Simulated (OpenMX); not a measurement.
# CrBr2 (C2/m) in OpenMX: further runs, part 2 of 2

OpenMX 3.8.5. The steps go on from the part before.

**3. Single point, LDA, collinear spin, ferromagnetic start, 29.56 Å³/atom**

CrBr2.dat reads:

```
System.CurrrentDirectory             ./
System.Name                          CrBr2
DATA.PATH                            ./DFT_DATA13
level.of.stdout                      1
level.of.fileout                     0
Species.Number                       2
<Definition.of.Atomic.Species
  Br  Br7.0-s3p2d2           Br_CA13
  Cr  Cr6.0-s3p2d2           Cr_CA13
Definition.of.Atomic.Species>

Atoms.Number                         3
Atoms.SpeciesAndCoordinates.Unit     FRAC
<Atoms.SpeciesAndCoordinates
    1  Br    0.3542260000    0.3542260000    0.7667720000   3.500  3.500
    2  Br    0.6457740000    0.6457740000    0.2332280000   3.500  3.500
    3  Cr    0.0000000000    0.0000000000    0.0000000000   8.500  5.500
Atoms.SpeciesAndCoordinates>

Atoms.UnitVectors.Unit               Ang
<Atoms.UnitVectors
     3.7446690000   -1.8310550000    0.0000000000
     3.7446690000    1.8310550000    0.0000000000
    -0.7268470000    0.0000000000    6.4659460000
Atoms.UnitVectors>

scf.XcType                           LSDA-CA
scf.SpinPolarization                 on
scf.ElectronicTemperature            580.226
scf.energycutoff                     400.0
scf.maxIter                          160
scf.EigenvalueSolver                 band
scf.Kgrid                            9 9 5
scf.Mixing.Type                      rmm-diisk
scf.Init.Mixing.Weight               0.01
scf.Min.Mixing.Weight                0.001
scf.Max.Mixing.Weight                0.2
scf.Mixing.History                   40
scf.Mixing.StartPulay                15
scf.criterion                        1.0e-8
MD.Type                              nomd
```

Potentials or basis: OpenMX 2013 LDA set, Br7.0-s3p2d2, Cr6.0-s3p2d2, fixed grid of 40 × 40 × 80 points.

The run is started by

```console
openmx CrBr2.dat -nt 1 > CrBr2.std
```

CrBr2.out:

```text
Required cutoff energy (Ryd) for 3D-grids = 400.0000
      Used cutoff energy (Ryd) for 3D-grids = 409.5648, 409.5648, 423.0755
  Num. of grids of a-, b-, and c-axes = 40, 40, 80

  Num.Grid1.    40
  Num.Grid2.    40
  Num.Grid3.    80

  Cell_Volume =    598.374945955160 (Bohr^3)
  GridVol     =      0.004674804265 (Bohr^3)
  Cell vectors (bohr) of the grid cell (gtv)
    gtv_a =  0.176909958198, -0.086504805500,  0.000000000000
    gtv_b =  0.176909958198,  0.086504805500,  0.000000000000
    gtv_c = -0.017169270820,  0.000000000000,  0.152735827462
    |gtv_a| =  0.196926927271
    |gtv_b| =  0.196926927271
    |gtv_c| =  0.153697810170

***********************************************************

***********************************************************
                  SCF history at MD= 1
***********************************************************

   SCF=   1  NormRD=  1.000000000000  Uele= -24.042904097411
   SCF=   2  NormRD=  3.728709003502  Uele= -24.034928436666
   SCF=   3  NormRD=  3.725075704938  Uele= -24.034222588410
   SCF=   4  NormRD=  3.004692824614  Uele= -23.893279283247
   SCF=   5  NormRD=  2.450185167927  Uele= -23.823746496887
   SCF=   6  NormRD=  2.012501223217  Uele= -23.782939875743
   SCF=   7  NormRD=  1.663586464656  Uele= -23.756330725829
[... 182 lines left out ...]
  s           1   -0.000352612 -0.000646205  -0.000998817   0.000293593
   sum over m     -0.000352612 -0.000646205  -0.000998817   0.000293593
  s           2   -0.000709120 -0.000298906  -0.001008026  -0.000410214
   sum over m     -0.000709120 -0.000298906  -0.001008026  -0.000410214
   sum over m+mul  0.975125973  0.978063240   1.953189213  -0.002937267
  px          0    0.897894031  0.888086036   1.785980067   0.009807995
  py          0    0.802180570  0.850885334   1.653065904  -0.048704765
  pz          0    0.851577206  0.875143530   1.726720736  -0.023566324
   sum over m      2.551651807  2.614114900   5.165766707  -0.062463093
  px          1    0.006049485  0.003389141   0.009438626   0.002660344
  py          1    0.006372988  0.005040291   0.011413279   0.001332697
  pz          1    0.005631198  0.004368755   0.009999954   0.001262443
[... 66 lines left out ...]
  d3z^2-r^2   0    0.971006374  0.036345933   1.007352307   0.934660441
  dx^2-y^2    0    0.960482523  0.051088342   1.011570866   0.909394181
  dxy         0    0.808262604  0.076316282   0.884578886   0.731946323
  dxz         0    0.958575156  0.047976601   1.006551757   0.910598555
  dyz         0    0.530042561  0.147899060   0.677941621   0.382143501
   sum over m      4.228369219  0.359626218   4.587995437   3.868743001
  d3z^2-r^2   1    0.017025064  0.006898427   0.023923491   0.010126637
  dx^2-y^2    1    0.021068865  0.007662910   0.028731775   0.013405954
  dxy         1    0.010585559  0.005903431   0.016488990   0.004682127
  dxz         1    0.019605031  0.005755836   0.025360867   0.013849195
  dyz         1    0.001906921  0.004436154   0.006343074  -0.002529233
   sum over m      0.070191439  0.030656758   0.100848198   0.039534681
   sum over m+mul  4.298560659  0.390282977   4.688843635   3.908277682

***********************************************************
       xyz-coordinates (Ang) and forces (Hartree/Bohr)
***********************************************************

<coordinates.forces
  3
    1    Br     2.09559   0.00000   4.95791   0.001317446433  0.000000007994  0.007455587948
    2    Br     4.66690   0.00000   1.50804  -0.001317446353 -0.000000007994 -0.007455587923
    3    Cr     0.00000   0.00000   0.00000  -0.000000000080  0.000000000000 -0.000000000024
coordinates.forces>

***********************************************************
       Fractional coordinates of the final structure
***********************************************************

     1     Br     0.35422600000000   0.35422600000000   0.76677200000000
     2     Br     0.64577400000000   0.64577400000000   0.23322800000000
     3     Cr     0.00000000000000   0.00000000000000   0.00000000000000
```

CrBr2.std:

```text
*******************************************************
 Welcome to OpenMX   Ver. 3.8.5
 Copyright (C), 2002-2014, T. Ozaki
 OpenMX comes with ABSOLUTELY NO WARRANTY.
 This is free software, and you are welcome to
 redistribute it under the constitution of the GNU-GPL.
*******************************************************
[... 210 lines left out ...]
  Uzs   =       0.000000000000
  Uzo   =       0.000000000000
  Uef   =       0.000000000000
  UvdW  =       0.000000000000
  Utot  =    -115.666658332476

*******************************************************
             MD or geometry opt. at MD = 1
*******************************************************

outputting data on grids to files...

The calculation was normally finished.
```

What came out:

| Item | Value |
| --- | --- |
| Free energy | -3147.4525 eV |
| Largest force | 0.389 eV/Å |
| Band gap on the k mesh | 0.27 eV, indirect (least direct gap 0.41 eV) |
| Net moment | 4.00 μB per cell |
| Site moments | Br -0.03; Cr +4.06 μB |
| Mulliken charges | Br -0.24; Cr +0.49 e |

Caveat: Mulliken charges move with the basis; an odd mesh through Γ misses points on the zone boundary, where band edges often lie; the basis of atomic orbitals isn't converged, which shifts pressures, moduli and gaps.

**4. Single point, LDA, collinear spin, ferromagnetic start, 28.97 Å³/atom (volume scaled by 0.98)**

Changes to CrBr2.dat since step 3:

```diff
@@ -21,5 +21,5 @@
 <Atoms.UnitVectors
-     3.7446690000   -1.8310550000    0.0000000000
-     3.7446690000    1.8310550000    0.0000000000
-    -0.7268470000    0.0000000000    6.4659460000
+     3.7195362360   -1.8187656700    0.0000000000
+     3.7195362360    1.8187656700    0.0000000000
+    -0.7219686852    0.0000000000    6.4225490817
 Atoms.UnitVectors>
@@ -29,3 +29,2 @@
 scf.ElectronicTemperature            580.226
-scf.energycutoff                     400.0
 scf.maxIter                          160
@@ -41 +40,3 @@
 MD.Type                              nomd
+scf.Ngrid                            40 40 80
+scf.energycutoff                     400.0
```

The run is started by

```console
openmx CrBr2.dat -nt 1 > CrBr2.std
```

It converged, with:

```yaml
Free_energy: -3147.4913 eV
Largest_force: 0.259 eV/Å
Band_gap_on_the_k_mesh: 0.27 eV, indirect (least direct gap 0.41 eV)
Net_moment: 4.00 μB per cell
Site_moments: Br -0.02; Cr +4.04 μB
Mulliken_charges: Br -0.24; Cr +0.48 e
```

Caveat: Mulliken charges move with the basis; an odd mesh through Γ misses points on the zone boundary, where band edges often lie; the basis of atomic orbitals isn't converged, which shifts pressures, moduli and gaps.

**5. Single point, LDA, collinear spin, ferromagnetic start, 30.15 Å³/atom (volume scaled by 1.02)**

Changes to CrBr2.dat since step 4:

```diff
@@ -21,5 +21,5 @@
 <Atoms.UnitVectors
-     3.7195362360   -1.8187656700    0.0000000000
-     3.7195362360    1.8187656700    0.0000000000
-    -0.7219686852    0.0000000000    6.4225490817
+     3.7694688552   -1.8431815455    0.0000000000
+     3.7694688552    1.8431815455    0.0000000000
+    -0.7316606966    0.0000000000    6.5087680824
 Atoms.UnitVectors>
```

The run is started by

```console
openmx CrBr2.dat -nt 1 > CrBr2.std
```

The run converged. Its results:

```
Free energy            : -3147.4068 eV
Largest force          : 0.512 eV/Å
Band gap on the k mesh : 0.27 eV, indirect (least direct gap 0.40 eV)
Net moment             : 4.00 μB per cell
Site moments           : Br -0.03; Cr +4.07 μB
Mulliken charges       : Br -0.25; Cr +0.50 e
```

Caveat: Mulliken charges move with the basis; an odd mesh through Γ misses points on the zone boundary, where band edges often lie; the basis of atomic orbitals isn't converged, which shifts pressures, moduli and gaps.

**6. Single point, LDA, collinear spin, ferromagnetic start, 28.37 Å³/atom (volume scaled by 0.96)**

Changes to CrBr2.dat since step 5:

```diff
@@ -21,5 +21,5 @@
 <Atoms.UnitVectors
-     3.7694688552   -1.8431815455    0.0000000000
-     3.7694688552    1.8431815455    0.0000000000
-    -0.7316606966    0.0000000000    6.5087680824
+     3.6940591609   -1.8063079799    0.0000000000
+     3.6940591609    1.8063079799    0.0000000000
+    -0.7170235390    0.0000000000    6.3785576389
 Atoms.UnitVectors>
```

Potentials or basis: OpenMX 2013 LDA set, Br7.0-s3p2d2, Cr6.0-s3p2d2, fixed grid of 40 × 40 × 80 points.

The run is started by

```console
openmx CrBr2.dat -nt 1 > CrBr2.std
```

It converged, with:

```yaml
Free_energy: -3147.5224 eV
Largest_force: 0.131 eV/Å
Band_gap_on_the_k_mesh: 0.27 eV, indirect (least direct gap 0.42 eV)
Net_moment: 4.00 μB per cell
Site_moments: Br -0.02; Cr +4.03 μB
Mulliken_charges: Br -0.23; Cr +0.46 e
```

Caveat: Mulliken charges move with the basis; an odd mesh through Γ misses points on the zone boundary, where band edges often lie; the basis of atomic orbitals isn't converged, which shifts pressures, moduli and gaps.

**7. Single point, LDA, collinear spin, ferromagnetic start, 30.74 Å³/atom (volume scaled by 1.04)**

Changes to CrBr2.dat since step 6:

```diff
@@ -21,5 +21,5 @@
 <Atoms.UnitVectors
-     3.6940591609   -1.8063079799    0.0000000000
-     3.6940591609    1.8063079799    0.0000000000
-    -0.7170235390    0.0000000000    6.3785576389
+     3.7939466115   -1.8551505922    0.0000000000
+     3.7939466115    1.8551505922    0.0000000000
+    -0.7364118732    0.0000000000    6.5510339945
 Atoms.UnitVectors>
```

The run is started by

```console
openmx CrBr2.dat -nt 1 > CrBr2.std
```

It converged, with:

| Quantity | Value |
| --- | --- |
| Free energy | -3147.3550 eV |
| Largest force | 0.627 eV/Å |
| Band gap on the k mesh | 0.27 eV, indirect (least direct gap 0.40 eV) |
| Net moment | 4.00 μB per cell |
| Site moments | Br -0.04; Cr +4.08 μB |
| Mulliken charges | Br -0.26; Cr +0.51 e |

Caveat: Mulliken charges move with the basis; an odd mesh through Γ misses points on the zone boundary, where band edges often lie; the basis of atomic orbitals isn't converged, which shifts pressures, moduli and gaps.

**8. Single point, LDA, collinear spin, ferromagnetic start, 27.78 Å³/atom (volume scaled by 0.94)**

Changes to CrBr2.dat since step 7:

```diff
@@ -21,5 +21,5 @@
 <Atoms.UnitVectors
-     3.7939466115   -1.8551505922    0.0000000000
-     3.7939466115    1.8551505922    0.0000000000
-    -0.7364118732    0.0000000000    6.5510339945
+     3.6682257341   -1.7936760423    0.0000000000
+     3.6682257341    1.7936760423    0.0000000000
+    -0.7120092244    0.0000000000    6.3339508813
 Atoms.UnitVectors>
```

The run is started by

```console
openmx CrBr2.dat -nt 1 > CrBr2.std
```

The run converged. Its results:

* Free energy: -3147.5447 eV
* Largest force: 0.112 eV/Å
* Band gap on the k mesh: 0.27 eV, indirect (least direct gap 0.43 eV)
* Net moment: 4.00 μB per cell
* Site moments: Br -0.01; Cr +4.02 μB
* Mulliken charges: Br -0.23; Cr +0.45 e

Caveat: Mulliken charges move with the basis; an odd mesh through Γ misses points on the zone boundary, where band edges often lie; the basis of atomic orbitals isn't converged, which shifts pressures, moduli and gaps.

**9. Single point, LDA, collinear spin, ferromagnetic start, 31.33 Å³/atom (volume scaled by 1.06)**

Changes to CrBr2.dat since step 8:

```diff
@@ -21,5 +21,5 @@
 <Atoms.UnitVectors
-     3.6682257341   -1.7936760423    0.0000000000
-     3.6682257341    1.7936760423    0.0000000000
-    -0.7120092244    0.0000000000    6.3339508813
+     3.8181125281   -1.8669671566    0.0000000000
+     3.8181125281    1.8669671566    0.0000000000
+    -0.7411025211    0.0000000000    6.5927614507
 Atoms.UnitVectors>
```

Potentials or basis: OpenMX 2013 LDA set, Br7.0-s3p2d2, Cr6.0-s3p2d2, fixed grid of 40 × 40 × 80 points.

The run is started by

```console
openmx CrBr2.dat -nt 1 > CrBr2.std
```

Results (log left out):

```
Free energy            : -3147.2979 eV
Largest force          : 0.734 eV/Å
Band gap on the k mesh : 0.27 eV, indirect (least direct gap 0.39 eV)
Net moment             : 4.00 μB per cell
Site moments           : Br -0.04; Cr +4.09 μB
Mulliken charges       : Br -0.26; Cr +0.52 e
```

Caveat: Mulliken charges move with the basis; an odd mesh through Γ misses points on the zone boundary, where band edges often lie; the basis of atomic orbitals isn't converged, which shifts pressures, moduli and gaps.

**10. Equation of state, LDA, collinear spin, ferromagnetic start**

No new run: the results of the series are fitted here.

The run converged. Its results:

- Equilibrium volume: 26.84 Å³/atom (rough: see the caveat)
- Bulk modulus at fixed shape and positions: 50 GPa (rough)

Energy against volume, from the lowest point:
| volume (Å³/atom) | energy (meV/atom) |
| --- | --- |
| 27.783 | 0.00 |
| 28.374 | 7.45 |
| 28.966 | 17.80 |
| 29.557 | 30.75 |
| 30.148 | 45.98 |
| 30.739 | 63.24 |
| 31.330 | 82.27 |

Caveat: the minimum lies near or beyond the end of the volumes run; volumes in these bases differ from converged ones by about 1 %, for some elements by several; the cell was scaled at fixed shape and fractional positions, which overstates the stiffness of a crystal with free parameters, most of all of layers and chains; the basis of atomic orbitals isn't converged, which shifts pressures, moduli and gaps.
